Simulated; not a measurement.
Input, command and steps of a relaxation.

```yaml
crystal:
  lattice:
    - [-2.8103868275, 2.8103868275, 4.4623059147]
    - [2.8103868275, -2.8103868275, 4.4623059147]
    - [2.8103868275, 2.8103868275, -4.4623059147]
  atoms:
    - { symbol: Ge, position: [0.0, 0.0, 0.0] }
    - { symbol: Ge, position: [0.75, 0.25, 0.5] }
    - { symbol: S, position: [0.375, 0.3531360649, 0.4781360649] }
    - { symbol: S, position: [0.6468639351, 0.125, 0.0218639351] }
    - { symbol: S, position: [0.875, 0.8968639351, 0.5218639351] }
    - { symbol: S, position: [0.1031360649, 0.625, 0.9781360649] }
basis:
  ecutwfc: 500
kpoints:
  mp_grid: { grid: [6, 6, 6] }
hamiltonian:
  xc: r2scan
scf:
  occupations: { method: gaussian, width: 0.02 }
output:
  forces: true
  stress: true
  eigenvalues: true
relax:
  adjacent_minimum: "off"
  f_tol: 0.01
  max_steps: 30
  cell: { stress_tol: 0.1, fix: [volume] }
```

```bash
dft run input.yaml --threads 1 --pin off --max-ram 2560MiB --backend cpu --events-out ev --progress --plain --runs-dir out
```

All numbers below come from DFT r2SCAN, scalar-relativistic, plane waves, PAW.

The volume is held at 0.97 times that of the relaxed cell.

Of 6 frames 5 are shown, positions in Å and forces in eV/Å; the SCF threshold varies from step to step. Steps run on the plane waves of an earlier cell, with a Pulay correction in the pressure. The basis is chosen afresh for the last frame, the zero of the energies, and at times for earlier ones too; energy and pressure step there, also at an unchanged geometry.

```xyz
6
Lattice="-2.8104 2.8104 4.4623 2.8104 -2.8104 4.4623 2.8104 2.8104 -4.4623" Properties=species:S:1:pos:R:3:forces:R:3 pbc="T T T" step=1 free_energy_over_end_meV_per_atom=3.48 pressure_GPa=2.30
Ge    0.0000    0.0000    0.0000    0.0000    0.0000    0.0000
Ge    0.0000    2.8104    2.2312    0.0000    0.0000    0.0000
S     1.2823    1.4052    1.1156    0.3294    0.0000    0.0000
S    -1.4052    1.5281    3.3467    0.0000   -0.3294    0.0000
S     1.5281    1.4052    5.5779   -0.3294    0.0000    0.0000
S     4.2156    1.2823   -1.1156    0.0000    0.3294    0.0000
6
Lattice="-2.8076 2.8076 4.4710 2.8076 -2.8076 4.4710 2.8076 2.8076 -4.4710" Properties=species:S:1:pos:R:3:forces:R:3 pbc="T T T" step=2 free_energy_over_end_meV_per_atom=0.33 pressure_GPa=1.11
Ge    0.0000    0.0000    0.0000    0.0000    0.0000    0.0000
Ge    0.0000    2.8076    2.2355    0.0000    0.0000    0.0000
S     1.3059    1.4038    1.1178    0.0620    0.0000    0.0000
S    -1.4038    1.5018    3.3533    0.0000   -0.0620    0.0000
S     1.5018    1.4038    5.5888   -0.0620    0.0000    0.0000
S     4.2115    1.3059   -1.1178    0.0000    0.0620    0.0000
6
Lattice="-2.8027 2.8027 4.4867 2.8027 -2.8027 4.4867 2.8027 2.8027 -4.4867" Properties=species:S:1:pos:R:3:forces:R:3 pbc="T T T" step=3 free_energy_over_end_meV_per_atom=0.12 pressure_GPa=0.80
Ge    0.0000    0.0000    0.0000    0.0000    0.0000    0.0000
Ge    0.0000    2.8027    2.2433    0.0000    0.0000    0.0000
S     1.3113    1.4014    1.1217   -0.0011    0.0000    0.0000
S    -1.4014    1.4914    3.3650    0.0000    0.0011    0.0000
S     1.4914    1.4014    5.6083    0.0011    0.0000    0.0000
S     4.2041    1.3113   -1.1217    0.0000   -0.0011    0.0000
6
Lattice="-2.7966 2.7966 4.5065 2.7966 -2.7966 4.5065 2.7966 2.7966 -4.5065" Properties=species:S:1:pos:R:3:forces:R:3 pbc="T T T" step=4 free_energy_over_end_meV_per_atom=0.04 pressure_GPa=0.72
Ge    0.0000    0.0000    0.0000    0.0000    0.0000    0.0000
Ge    0.0000    2.7966    2.2532    0.0000    0.0000    0.0000
S     1.3119    1.3983    1.1266   -0.0117    0.0000    0.0000
S    -1.3983    1.4847    3.3799    0.0000    0.0117    0.0000
S     1.4847    1.3983    5.6331    0.0117    0.0000    0.0000
S     4.1949    1.3119   -1.1266    0.0000   -0.0117    0.0000
6
Lattice="-2.7896 2.7896 4.5290 2.7896 -2.7896 4.5290 2.7896 2.7896 -4.5290" Properties=species:S:1:pos:R:3:forces:R:3 pbc="T T T" step=6 free_energy_over_end_meV_per_atom=0.00 pressure_GPa=0.70
Ge    0.0000    0.0000    0.0000    0.0000    0.0000    0.0000
Ge    0.0000    2.7896    2.2645    0.0000    0.0000    0.0000
S     1.3109    1.3948    1.1323   -0.0059    0.0000    0.0000
S    -1.3948    1.4787    3.3968    0.0000    0.0059    0.0000
S     1.4787    1.3948    5.6613    0.0059    0.0000    0.0000
S     4.1844    1.3109   -1.1323    0.0000   -0.0059    0.0000
```

It took 120 s on 1 thread of Intel(R) Xeon(R) Platinum 8488C (Sapphire Rapids), with other jobs on the host, peak memory 0.91 GiB.